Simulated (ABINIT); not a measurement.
Set up this calculation in ABINIT 10.8.3 (patched build), as the native input.

```
Task                                            : equation of state
Functional                                      : PBE
Dispersion                                      : D3(BJ)
Potentials or basis                             : JTH PAW PBE v2.0
Cutoff                                          : 408 eV
k mesh                                          : 11 × 11 × 11
Occupations                                     : fermi-dirac, width 0.05 eV
Spin                                            : no spin polarisation
Fine-grid cutoff                                : 816.342 eV
Exchange and correlation inside the PAW spheres : full angular mesh (pawxcdev 0, this build's default; the released program takes 1)
```

The system is Ti.

```xyz
1
Lattice="-1.6410 1.6410 1.6410 1.6410 -1.6410 1.6410 1.6410 1.6410 -1.6410" Properties=species:S:1:pos:R:3 pbc="T T T"
Ti    0.0000    0.0000    0.0000
```

This isn't the form of Ti at room conditions, which is hcp.

The input as run:

run.abi

```
ndtset 7
getwfk -1
scalecart1 3*0.9795861087
scalecart2 3*0.9864848297
scalecart3 3*0.9932883884
scalecart4 3*1.0000000000
scalecart5 3*1.0066227096
scalecart6 3*1.0131594038
scalecart7 3*1.0196128224

pp_dirpath "./"
pseudos "Ti.GGA_PBE-JTH.xml"

acell 2.8422953752 2.8422953752 2.8422953752 Angstrom
rprim
    -0.5773502692     0.5773502692     0.5773502692
     0.5773502692    -0.5773502692     0.5773502692
     0.5773502692     0.5773502692    -0.5773502692
ntypat 1
znucl 22
natom 1
typat 1
xred
     0.0000000000     0.0000000000     0.0000000000

ecut 15.0
pawecutdg 30.0

kptopt 1
ngkpt 11 11 11
nshiftk 1
shiftk 0.0 0.0 0.0

ixc 11
vdw_xc 7

nband 10
occopt 3
tsmear 0.05 eV

nstep 100
tolvrs 1.0e-9

iomode 3
prtwf 1
prtden 0
prteig 0
prtebands 0
```

Potentials or basis: JTH PAW PBE v2.0.

Launch:

```console
$ abinit run.abi > log 2>&1
```

Results of the run:

```json
{"Equilibrium volume": "16.32 Å³/atom (rough: see the caveat)", "Bulk modulus": "115 GPa (rough)"}
```

Caveat: pressures at fixed basis lie under the slope of the energies; the minimum lies near or beyond the end of the volumes run.

It took 35 s on 1 thread of Arm Neoverse V1, with other jobs on the host, peak memory 0.13 GiB.
